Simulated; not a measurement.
**Telling polymorphs of CaTiO₃ apart by ⁴⁷Ti**

The numbers come from a DFT calculation (r2SCAN, plane waves and PAW, scalar-relativistic, 500 eV cutoff). Q(⁴⁷Ti) = 302.0 mb, I = 5/2. The cells come from the Materials Project (computed, not necessarily observed phases), with the atoms as given. Spin–orbit coupling is left out.

Q: A calculated ⁴⁷Ti parameter set reads: |C_Q| = 1.95 MHz, η = 0.51. Which structure does it belong to?
A.
CaTiO3
```cif
data_CaTiO3
_symmetry_space_group_name_H-M 'Cmcm'
_symmetry_Int_Tables_number 63
_cell_length_a 7.6126
_cell_length_b 7.6929
_cell_length_c 7.6851
_cell_angle_alpha 90.000
_cell_angle_beta 90.000
_cell_angle_gamma 90.000
loop_
_atom_site_label
_atom_site_type_symbol
_atom_site_symmetry_multiplicity
_atom_site_Wyckoff_symbol
_atom_site_fract_x
_atom_site_fract_y
_atom_site_fract_z
Ca1 Ca 4 c 0.5000 0.9856 0.2500
Ca3 Ca 4 c 0.5000 0.4891 0.2500
Ti Ti 8 d 0.2500 0.2500 0.5000
O9 O 8 g 0.7049 0.7552 0.2500
O13 O 8 f 0.5000 0.2088 0.0440
O17 O 8 e 0.2058 0.0000 0.0000
```
B.
CaTiO3
Space group Pnma (No. 62); a = 5.4628, b = 7.6364, c = 5.3720 Å.

| site | Wyckoff | site symmetry | x | y | z |
| --- | --- | --- | --- | --- | --- |
| Ca | 4c | .m. | 0.5424 | 0.7500 | 0.5091 |
| Ti | 4b | -1 | 0.5000 | 0.5000 | 0.0000 |
| O9 | 4c | .m. | 0.4813 | 0.7500 | 0.0768 |
| O13 | 8d | 1 | 0.7896 | 0.9598 | 0.7903 |

A: A. CaTiO3 in Cmcm gives |C_Q| = 1.95 MHz, η = 0.51; there Ti has 6 O at 1.95–1.96 Å. CaTiO3 in Pnma gives |C_Q| = 3.96 MHz, η = 0.76; there Ti has 6 O at 1.96–1.97 Å.

Cost: of two timed runs behind this (inputs of 20 atoms), the shorter took 58 s of wall time and the longer 80 s, on one thread of Arm Neoverse V1 or Arm Neoverse V2. Launch command: `dft run input.yaml --threads 1 --pin off --max-ram 2560MiB --backend cpu --events-out ev --progress --plain --runs-dir out`. The hosts were shared, so the times are rough. The program was a development build.
